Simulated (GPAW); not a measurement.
The system is CdTe.

```xyz
2
Lattice="0.0000 3.2050 3.2050 3.2050 0.0000 3.2050 3.2050 3.2050 0.0000" Properties=species:S:1:pos:R:3 pbc="T T T"
Te    4.8075    4.8075    4.8075
Cd    0.0000    0.0000    0.0000
```

```yaml
Program: GPAW 26.7.0
Task: relaxation of cell and atoms
Functional: PBE
Dispersion: D4
Potentials_or_basis: GPAW PAW data sets (gpaw-data 1.2.1)
Cutoff: 600 eV
Basis: pw
k_mesh: 7 × 7 × 7
Occupations: fermi-dirac, width 0.05 eV
Spin: no spin polarisation
```

At the start: pressure 1.8 GPa; volume 32.92 Å³/atom.

Task: How do energy, volume and symmetry change on relaxing?

Result: Over 3 steps the energy falls by 7.2 meV/atom and the volume is 34.19 Å³/atom (+3.9 %); space group F-43m (No. 216, to 0.05 Å).

The path:
```tsv
step	energy change (eV)	largest force (eV/Å)	pressure (GPa)	volume (Å³)
1	0.0000	0.0000	1.78	65.84
2	-0.0052	0.0000	1.40	66.36
3	-0.0144	0.0000	0.07	68.39
```

Final structure:
```cif
data_structure
_symmetry_space_group_name_H-M 'P 1'
_symmetry_Int_Tables_number 1
_cell_length_a 4.5902
_cell_length_b 4.5902
_cell_length_c 4.5902
_cell_angle_alpha 60.000
_cell_angle_beta 60.000
_cell_angle_gamma 60.000
_cell_volume 68.39
loop_
_atom_site_label
_atom_site_type_symbol
_atom_site_fract_x
_atom_site_fract_y
_atom_site_fract_z
_atom_site_occupancy
Te1 Te 0.75000 0.75000 0.75000 1
Cd1 Cd 0.00000 0.00000 0.00000 1
```

Caveat: the real-space grid changes only in steps as the cell moves.

The PBE+D4 cell relaxation behind this (2 atoms in its input) took 74 s (wall time) on one thread of Arm Neoverse V2. The host was shared with other jobs, which can slow a run.
